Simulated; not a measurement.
# TePt (R-3m): further runs

One crystal, TePt, is run at these levels: PBE; tasks: single point.

Everything below comes from runs of the program. Logs are shortened: lines on timing, memory, paths and dates and some standing lists are left out, and cuts for length are marked.

### 1 The crystal as given

The structure is trigonal, space group R-3m (No. 166). Conventional cell: a = 3.963 Å, b = 3.963 Å, c = 19.983 Å, α = 90.00°, β = 90.00°, γ = 120.00°. Pt (site symmetry 3m) is surrounded by 3 Te at 2.59 Å and 3 Pt at 2.72 Å. Te (site symmetry 3m) has 3 Pt at 2.59 Å as nearest neighbours.

### 2 Single point, PBE

The input, input.yaml:

```yaml
crystal:
  lattice:
    - [1.9815661262, 1.1440577364, 6.6610334788]
    - [-1.9815661262, 1.1440577364, 6.6610334788]
    - [0.0, -2.2881154728, 6.6610334788]
  atoms:
    - { symbol: Pt, position: [0.1296666667, 0.1296666667, 0.1296666667] }
    - { symbol: Pt, position: [0.8703333333, 0.8703333333, 0.8703333333] }
    - { symbol: Te, position: [0.402, 0.402, 0.402] }
    - { symbol: Te, position: [0.598, 0.598, 0.598] }
hamiltonian:
  xc: pbe
  pseudopotentials: { kind: paw }
kpoints:
  mp_grid: { grid: [8, 8, 8] }
scf:
  occupations: { method: gaussian, width: 0.025 }
output:
  forces: true
  stress: true
  eigenvalues: true
```

Potentials or basis: built-in PAW.

Run with:

```bash
$ dft run input.yaml --threads 2 --pin off --max-ram 5632MiB --backend cpu --events-out ev --progress --plain --runs-dir out
```

The log of the run:

```text
Warning: RAYON_NUM_THREADS=2 ignored (pool sized by the plan → 2); use --threads N
basis.fft_grid_basis auto: the FFT boxes are laid along the combinations [[1, 0, -1], [0, 1, -1], [0, 0, 1]] of the cell's own vectors, 3.963, 3.963 and 7.043 Å long. The dense box has 27×27×48 points. Along the cell's own vectors, as sized, it would have 48×48×48, 3.16 times as many. Of the 12 symmetry operations that the crystal satisfies within crystal.symmetry.tolerance (time reversal apart; of a slab, those that keep its plane) the dense box along the cell's own vectors carries 12, and the one as laid loses 8 of those. basis.fft_grid_basis: typed keeps the cell's own vectors: state it where this run's energies or levels are differenced outside the engine with another run's, or held beside a run that keeps those vectors.
Engine: dft, x86_64-unknown-linux-gnu
Pseudopotentials: kind: paw
Pseudopotential: Pt, paw, valence charge 18, recommended cutoff 420 eV (normal), Pt.paw
Pseudopotential: Te, paw, valence charge 16, recommended cutoff 420 eV (normal), Te.paw
Functional definition: PBE
  parameter kappa = 0.804
  parameter beta = 0.06672455060314922
  exchange = pbe_x(kappa = kappa, mu = beta*pi^2/3)
  correlation = pbe_c(beta = beta)
Crystal: 4 atoms, lattice volume = 90.604 Å³
Basis set: ecut = 420 eV, 1775 PW (Γ), FFT grids on a1−a3, a2−a3, a3, exchange–correlation on 54×54×96 points (8 copies of the dense FFT grid, shifted against one another)
Bands: 41, of which v1, the nominal top of the filled ones, is band 34 counted from 1 (33 counted from 0)
Symmetry: 12 space group operations
Space group: R-3m (ITA 166), of the structure as read, at distance tolerance 4.5e-5 Å
k-points: 65 of 512
Non-local potential: Pt, projectors of the file, l = 0: 3, l = 1: 2, l = 2: 2, l = 3: 1
Non-local potential: Te, projectors of the file, l = 0: 2, l = 1: 2, l = 2: 2, l = 3: 2
PAW form: soft (Blöchl's): semilocal exchange-correlation on the pseudo side does not see the compensation charge
PAW one-centre angular grid: Pt, 590 points (default); XC on 64 Gauss nodes
PAW one-centre angular grid: Te, 590 points (default); XC on 64 Gauss nodes
Initial density: superposition of atomic densities (neutral atoms: chi_scale 0, normalization atom), corrected by the library's trained network
Initial wavefunctions: pseudopotential atomic-orbital guess
Functional: x = pbe(κ = 0.804, μ = 0.2195149727645171), c = pbe(β = 0.06672455060314922)
SCF iter   1: F=—  HF=-39007.224863 eV  |F-HF|=—  |Δ(HF+E_count)|=         —  Δρ=4.28e-3  dr2=1.68e-2  ethr=1.77e-3  ⟨swp⟩=6.6  Hψ=10722  notcnv=0  defer=3
preconditioner: auto → LDOS  [metal: Δε(μ)=0.029 eV  Ē_g=8.809 eV  σ=0.025 eV  W_gap=0.48  n_scr=28 (ndim 8)  ℏωp=22.1 eV  f_vac=0.021  D(μ)=2.42/eV (n_scr^D=16)  β→1.0]
SCF iter   2: F=—  HF=-39007.225538 eV  |F-HF|=—  |Δ(HF+E_count)|=   6.76e-4  Δρ=2.17e-3  dr2=4.63e-3  ethr=2.47e-5  ⟨swp⟩=3.0  Hψ=5412  notcnv=0  defer=160
SCF iter   3: F=—  HF=-39007.224199 eV  |F-HF|=—  |Δ(HF+E_count)|=   1.34e-3  Δρ=6.27e-4  dr2=5.14e-4  ethr=6.81e-6  ⟨swp⟩=2.0  Hψ=4491  notcnv=0  defer=160
SCF iter   4: F=—  HF=-39007.224092 eV  |F-HF|=—  |Δ(HF+E_count)|=   1.07e-4  Δρ=1.65e-4  dr2=3.10e-5  ethr=7.55e-7  ⟨swp⟩=2.0  Hψ=4151  notcnv=0  defer=160
SCF iter   5: F=—  HF=-39007.224087 eV  |F-HF|=—  |Δ(HF+E_count)|=   4.20e-6  Δρ=4.79e-5  dr2=2.22e-6  ethr=4.55e-8  ⟨swp⟩=2.0  Hψ=3389  notcnv=0  defer=160
SCF iter   6: F=—  HF=-39007.224087 eV  |F-HF|=—  |Δ(HF+E_count)|=   2.33e-7  Δρ=1.35e-5  dr2=1.51e-7  ethr=3.27e-9  ⟨swp⟩=3.0  Hψ=4733  notcnv=0  defer=160
SCF iter   7: F=-39007.224087 eV  HF=-39007.224087 eV  |F-HF|=7.71e-10  |Δ(HF+E_count)|=   3.63e-8  Δρ=4.32e-6  dr2=1.74e-8  ethr=1.47e-10  ⟨swp⟩=9.9  Hψ=10613  notcnv=0
SCF 1 converged in 7 iterations: F = -39007.224087 eV  dr2 = 1.74e-8
SCF converged after 7 iterations
Free energy (F): -39007.224087 eV
Harris-Foulkes:  -39007.224087 eV  (|F-HF|=7.71e-10)
Internal energy: -39007.223281 eV  (E = F + TS)
E sigma→0 (E₀):  -39007.223684 eV
Entropy (-TS):   -0.000806 eV (-0.202 meV/atom)
Fermi energy:    14.603813 eV
--- Per-component energies (eV) ---
  E_band       = -924.648470
  E_kinetic    = 1641.841519
  E_local      = -6983.864205  (includes V_loc(G=0)·N_el)
  E_nonlocal   = -221.462493
  E_hartree    = 3397.738077
  E_xc         = -774.313939
  E_vxc        = -816.932868  (∫ρ·V_xc dr)
  E_paw        = -28234.251491  (= ΣΔE_a)
  E_vpaw       = -1339.710521  (= ΣTr[D̂ρ^β])
  E_aug_tail   = -0.000030  (compensation charges beyond the density's cutoff)
  E_ewald      = -7832.910720
  E_smearing   = -0.000806  (= −TS)
  E_closure    = -0.000000  (closes the sum)
  Σ components = -39007.224087   (vs F -39007.224087, Δ=0.00e0)
--- Forces (eV/Å), atoms counted from 1 ---
  atom   1  Pt     0.00000000     0.00000000     0.12608943
  atom   2  Pt     0.00000000    -0.00000000    -0.12608943
  atom   3  Te     0.00000000     0.00000000    -0.35167327
  atom   4  Te     0.00000000    -0.00000000     0.35167327
  max |Σ_I F_I| component: 4.48e-18 eV/Å
--- Stress (GPa, compression-positive) ---
        5.406347       0.000000       0.000000
        0.000000       5.406347       0.000000
        0.000000       0.000000       4.147454
  P = ⅓ Tr σ = 4.9867 GPa (49.867 kbar)
--- Band table (eV; the first three rows and the last of 65) ---
  k-point 0: bands = ["-83.8253", "-83.8039", "-38.1800", "-38.1800", "-38.0505", "-38.0505", "-38.0049", "-37.9033", "-22.7784", "-22.7784", "-22.7747", "-22.7747", "-22.7521", "-22.7521", "-22.7495", "-22.7495", "-22.7434", "-22.7415", "1.2587", "2.8099", "7.7871", "9.0895", "9.0895", "9.7611", "9.7611", "10.1976", "11.5388", "11.5388", "12.5957", "12.5957", "12.8390", "15.2850", "15.2850", "15.4462", "15.8974", "17.4606", "17.4606", "19.2446", "20.6898", "20.9909", "20.9909"]
  k-point 1: bands = ["-83.8246", "-83.8046", "-38.1823", "-38.1800", "-38.0667", "-38.0484", "-37.9892", "-37.9038", "-22.7784", "-22.7780", "-22.7749", "-22.7742", "-22.7525", "-22.7522", "-22.7497", "-22.7491", "-22.7431", "-22.7411", "1.4190", "2.8653", "7.9496", "9.1240", "9.1647", "9.5525", "9.9637", "10.2583", "11.1614", "11.3063", "12.5693", "12.6151", "12.9072", "14.0166", "15.1956", "15.7218", "16.3329", "16.8508", "17.0416", "19.8834", "20.2560", "20.9030", "21.4084"]
  k-point 2: bands = ["-83.8226", "-83.8066", "-38.1878", "-38.1797", "-38.0921", "-38.0437", "-37.9646", "-37.9056", "-22.7786", "-22.7770", "-22.7755", "-22.7730", "-22.7534", "-22.7523", "-22.7501", "-22.7482", "-22.7422", "-22.7401", "1.8484", "3.0200", "8.2325", "8.7379", "9.2605", "9.7304", "10.2646", "10.4972", "10.8795", "11.0763", "12.3155", "12.4562", "12.7361", "12.9670", "14.0580", "14.9181", "15.8358", "16.2844", "17.8771", "19.0232", "19.9862", "21.3570", "22.2251"]
  k-point 64: bands = ["-83.8253", "-83.8039", "-38.1800", "-38.1800", "-38.0505", "-38.0505", "-38.0049", "-37.9033", "-22.7784", "-22.7784", "-22.7747", "-22.7747", "-22.7526", "-22.7526", "-22.7491", "-22.7491", "-22.7441", "-22.7408", "1.8354", "1.9501", "9.1155", "9.1168", "9.1168", "9.6998", "9.6998", "9.7571", "11.5535", "11.5535", "12.6124", "12.6124", "12.8898", "12.9775", "15.8519", "15.8519", "16.5560", "16.5560", "18.1273", "19.1976", "19.4091", "21.4165", "21.4165"]
```

It took 4.8 s on 2 threads of Intel Xeon Platinum 8488C (Sapphire Rapids), shared host; peak memory 0.54 GiB.

Results:

- Free energy: -39007.2241 eV
- Pressure: 5.0 GPa
- Largest force: 0.352 eV/Å
- Band gap on the k mesh: none (metal or under the smearing width)

Forces in eV/Å, atoms in the order of the input:
```
Pt   0.000  0.000  0.126
Pt   0.000  0.000 -0.126
Te   0.000  0.000 -0.352
Te   0.000  0.000  0.352
```

Stress tensor (GPa, compression positive):
```
5.41 0.00 0.00
0.00 5.41 0.00
0.00 0.00 4.15
```

Levels at points of the mesh, in eV from the Fermi level:
```tsv
k point	band 32	band 33	band 34	band 35	band 36	band 37
(0.00, 0.00, 0.00)	0.68	0.68	0.84	1.29	2.86	2.86
(0.00, 0.00, -0.50)	-2.00	-1.89	-1.05	0.31	1.35	1.99
(0.00, -0.50, -0.50)	-1.84	-1.73	-1.32	-1.17	2.53	3.82
(-0.50, -0.50, -0.50)	-1.63	1.25	1.25	1.95	1.95	3.52
```

Spin-orbit coupling is left out, which matters for the levels of Pt, Te.

### 3 Single point, PBE

Edit input.yaml of step 2 so:

```diff
@@ -16,3 +16,3 @@
 scf:
-  occupations: { method: gaussian, width: 0.025 }
+  occupations: { method: gaussian, width: 0.026 }
 output:
@@ -21 +21,5 @@
   eigenvalues: true
+  write_density: true
+  write_potential: true
+  elf: true
+  volumetric_format: npy
```

Potentials or basis: built-in PAW.

Run with:

```bash
$ dft run input.yaml --threads 2 --pin off --max-ram 5632MiB --backend cpu --events-out ev --progress --plain --runs-dir out
```

The log of the run:

```text
Warning: RAYON_NUM_THREADS=2 ignored (pool sized by the plan → 2); use --threads N
basis.fft_grid_basis auto: the FFT boxes are laid along the combinations [[1, -1, 0], [0, 1, 0], [0, -1, 1]] of the cell's own vectors, 3.963, 7.043 and 3.963 Å long. The dense box has 27×48×27 points. Along the cell's own vectors, as sized, it would have 48×48×48, 3.16 times as many. Of the 12 symmetry operations that the crystal satisfies within crystal.symmetry.tolerance (time reversal apart; of a slab, those that keep its plane) the dense box along the cell's own vectors carries 12, and the one as laid loses 8 of those. basis.fft_grid_basis: typed keeps the cell's own vectors: state it where this run's energies or levels are differenced outside the engine with another run's, or held beside a run that keeps those vectors. Those combinations have planes normal to reciprocal vector 3, as the cell's own vectors have. Each planar average written beside output.write_density, output.write_potential has a row for each plane of the box: 27. The volumetric files lie along those combinations, not along the cell's own vectors: a cube or XSF file states them, and fields.json those of NumPy files.
[... 9 set-up lines as earlier in the session ...]
Crystal: 4 atoms, lattice volume = 90.604 Å³
Basis set: ecut = 420 eV, 1775 PW (Γ), FFT grids on a1−a2, a2, −a2+a3, exchange–correlation on 54×96×54 points (8 copies of the dense FFT grid, shifted against one another)
Bands: 41, of which v1, the nominal top of the filled ones, is band 34 counted from 1 (33 counted from 0)
[... 2 set-up lines as earlier in the session ...]
k-points: 65 of 512
[... 8 set-up lines as earlier in the session ...]
SCF iter   1: F=—  HF=-39007.224890 eV  |F-HF|=—  |Δ(HF+E_count)|=         —  Δρ=4.28e-3  dr2=1.68e-2  ethr=1.77e-3  ⟨swp⟩=6.6  Hψ=10716  notcnv=0  defer=2
preconditioner: auto → LDOS  [metal: Δε(μ)=0.029 eV  Ē_g=8.809 eV  σ=0.026 eV  W_gap=0.48  n_scr=28 (ndim 8)  ℏωp=22.1 eV  f_vac=0.021  D(μ)=2.42/eV (n_scr^D=16)  β→1.0]
SCF iter   2: F=—  HF=-39007.225566 eV  |F-HF|=—  |Δ(HF+E_count)|=   6.76e-4  Δρ=2.16e-3  dr2=4.62e-3  ethr=2.47e-5  ⟨swp⟩=3.0  Hψ=5395  notcnv=0  defer=159
SCF iter   3: F=—  HF=-39007.224224 eV  |F-HF|=—  |Δ(HF+E_count)|=   1.34e-3  Δρ=6.28e-4  dr2=5.15e-4  ethr=6.79e-6  ⟨swp⟩=2.0  Hψ=4491  notcnv=0  defer=159
SCF iter   4: F=—  HF=-39007.224119 eV  |F-HF|=—  |Δ(HF+E_count)|=   1.05e-4  Δρ=1.66e-4  dr2=3.12e-5  ethr=7.57e-7  ⟨swp⟩=2.0  Hψ=4152  notcnv=0  defer=159
SCF iter   5: F=—  HF=-39007.224120 eV  |F-HF|=—  |Δ(HF+E_count)|=   1.32e-6  Δρ=4.79e-5  dr2=2.23e-6  ethr=4.58e-8  ⟨swp⟩=2.0  Hψ=3390  notcnv=0  defer=159
SCF iter   6: F=—  HF=-39007.224120 eV  |F-HF|=—  |Δ(HF+E_count)|=   2.36e-7  Δρ=1.35e-5  dr2=1.52e-7  ethr=3.28e-9  ⟨swp⟩=3.0  Hψ=4734  notcnv=0  defer=159
SCF iter   7: F=-39007.224120 eV  HF=-39007.224120 eV  |F-HF|=7.13e-10  |Δ(HF+E_count)|=   3.65e-8  Δρ=4.32e-6  dr2=1.74e-8  ethr=1.47e-10  ⟨swp⟩=14.1  Hψ=18136  notcnv=0
SCF 1 converged in 7 iterations: F = -39007.224120 eV  dr2 = 1.74e-8
SCF converged after 7 iterations
Free energy (F): -39007.224120 eV
Harris-Foulkes:  -39007.224120 eV  (|F-HF|=7.13e-10)
Internal energy: -39007.223247 eV  (E = F + TS)
E sigma→0 (E₀):  -39007.223684 eV
Entropy (-TS):   -0.000873 eV (-0.218 meV/atom)
Fermi energy:    14.604007 eV
--- Per-component energies (eV) ---
  E_band       = -924.649593
  E_kinetic    = 1641.841420
  E_local      = -6983.863083  (includes V_loc(G=0)·N_el)
  E_nonlocal   = -221.462345
  E_hartree    = 3397.737033
  E_xc         = -774.313754
  E_vxc        = -816.932654  (∫ρ·V_xc dr)
  E_paw        = -28234.251768  (= ΣΔE_a)
  E_vpaw       = -1339.710940  (= ΣTr[D̂ρ^β])
  E_aug_tail   = -0.000030  (compensation charges beyond the density's cutoff)
  E_ewald      = -7832.910720
  E_smearing   = -0.000873  (= −TS)
  E_closure    = 0.000000  (closes the sum)
  Σ components = -39007.224120   (vs F -39007.224120, Δ=0.00e0)
--- Forces (eV/Å), atoms counted from 1 ---
  atom   1  Pt     0.00000000     0.00000000     0.12581569
  atom   2  Pt     0.00000000    -0.00000000    -0.12581569
  atom   3  Te     0.00000000     0.00000000    -0.35217163
  atom   4  Te     0.00000000    -0.00000000     0.35217163
  max |Σ_I F_I| component: 1.11e-16 eV/Å
--- Stress (GPa, compression-positive) ---
        5.405653       0.000000       0.000000
        0.000000       5.405653       0.000000
        0.000000       0.000000       4.147145
  P = ⅓ Tr σ = 4.9862 GPa (49.862 kbar)
--- Band table (eV; the first three rows and the last of 65) ---
  k-point 0: bands = ["-83.8254", "-83.8039", "-38.1800", "-38.1800", "-38.0505", "-38.0505", "-38.0049", "-37.9033", "-22.7784", "-22.7784", "-22.7747", "-22.7747", "-22.7521", "-22.7521", "-22.7496", "-22.7496", "-22.7434", "-22.7415", "1.2587", "2.8099", "7.7871", "9.0895", "9.0895", "9.7611", "9.7611", "10.1976", "11.5388", "11.5388", "12.5957", "12.5957", "12.8390", "15.2850", "15.2850", "15.4462", "15.8974", "17.4606", "17.4606", "19.2446", "20.6898", "20.9909", "20.9909"]
  k-point 1: bands = ["-83.8246", "-83.8047", "-38.1824", "-38.1801", "-38.0668", "-38.0484", "-37.9892", "-37.9037", "-22.7784", "-22.7780", "-22.7750", "-22.7742", "-22.7525", "-22.7522", "-22.7498", "-22.7491", "-22.7431", "-22.7411", "1.4190", "2.8653", "7.9496", "9.1240", "9.1647", "9.5525", "9.9636", "10.2583", "11.1614", "11.3063", "12.5693", "12.6151", "12.9072", "14.0166", "15.1956", "15.7218", "16.3329", "16.8507", "17.0416", "19.8834", "20.2560", "20.9030", "21.4084"]
  k-point 2: bands = ["-83.8226", "-83.8066", "-38.1878", "-38.1797", "-38.0921", "-38.0437", "-37.9646", "-37.9056", "-22.7786", "-22.7770", "-22.7755", "-22.7730", "-22.7534", "-22.7523", "-22.7501", "-22.7482", "-22.7422", "-22.7401", "1.8484", "3.0200", "8.2325", "8.7378", "9.2604", "9.7304", "10.2646", "10.4971", "10.8794", "11.0763", "12.3155", "12.4561", "12.7361", "12.9670", "14.0580", "14.9181", "15.8358", "16.2844", "17.8771", "19.0232", "19.9862", "21.3570", "22.2251"]
  k-point 64: bands = ["-83.8254", "-83.8040", "-38.1800", "-38.1800", "-38.0505", "-38.0505", "-38.0049", "-37.9033", "-22.7785", "-22.7785", "-22.7747", "-22.7747", "-22.7526", "-22.7526", "-22.7491", "-22.7491", "-22.7441", "-22.7409", "1.8354", "1.9501", "9.1155", "9.1167", "9.1167", "9.6998", "9.6998", "9.7571", "11.5535", "11.5535", "12.6124", "12.6124", "12.8898", "12.9775", "15.8519", "15.8519", "16.5560", "16.5560", "18.1273", "19.1976", "19.4091", "21.4165", "21.4165"]
```

rho_z.tsv:

```text
# z_ang	rho[e/angstrom^3]
# format = dft-planar-average/11
# lattice	1.981566126	1.144057736	6.661033479
# lattice	-1.981566126	1.144057736	6.661033479
# lattice	0.000000000	-2.288115473	6.661033479
# sites	4
# site	78	0.000000000	0.000000000	2.591142024
# site	78	0.000000000	0.000000000	17.391958412
# site	52	0.000000000	0.000000000	8.033206375
# site	52	0.000000000	0.000000000	11.949894061
0.000000	7.744773e-1
0.260854	7.749970e-1
0.521709	7.751582e-1
0.782563	7.714485e-1
1.043418	7.569010e-1
1.304272	7.279664e-1
[... 19 lines left out ...]
6.521361	7.751582e-1
6.782216	7.749970e-1
```

v_z.tsv:

```text
# z_ang	v_es[eV]	v_tot[eV]
# format = dft-planar-average/11
# xc	pbe
# density_cutoff_ev	1680
# datasets	Pt=:simpson_from_first_knot:soft	Te=:simpson_from_first_knot:soft
# lattice	1.981566126	1.144057736	6.661033479
# lattice	-1.981566126	1.144057736	6.661033479
# lattice	0.000000000	-2.288115473	6.661033479
# sites	4
# site	78	0.000000000	0.000000000	2.591142024
# site	78	0.000000000	0.000000000	17.391958412
# site	52	0.000000000	0.000000000	8.033206375
# site	52	0.000000000	0.000000000	11.949894061
0.000000	7.511709e0	-3.708625e0
0.260854	7.592693e0	-3.605804e0
0.521709	7.769558e0	-3.377851e0
0.782563	7.881784e0	-3.215360e0
1.043418	7.907436e0	-3.160735e0
1.304272	8.048855e0	-3.022380e0
[... 19 lines left out ...]
6.521361	7.769558e0	-3.377851e0
6.782216	7.592693e0	-3.605804e0
```

Run time: 6.6 s. Hardware: 2 threads of Intel Xeon Platinum 8488C (Sapphire Rapids), shared host; peak memory 0.55 GiB.

What came out:

```
Free energy            : -39007.2241 eV
Pressure               : 5.0 GPa
Largest force          : 0.352 eV/Å
Band gap on the k mesh : none (metal or under the smearing width)
```

Forces on the atoms (eV/Å):
```
Pt   0.000  0.000  0.126
Pt   0.000  0.000 -0.126
Te   0.000  0.000 -0.352
Te   0.000  0.000  0.352
```

Stress tensor (GPa, compression positive):
```
5.41 0.00 0.00
0.00 5.41 0.00
0.00 0.00 4.15
```

(Part 1 of 2 ends here.)
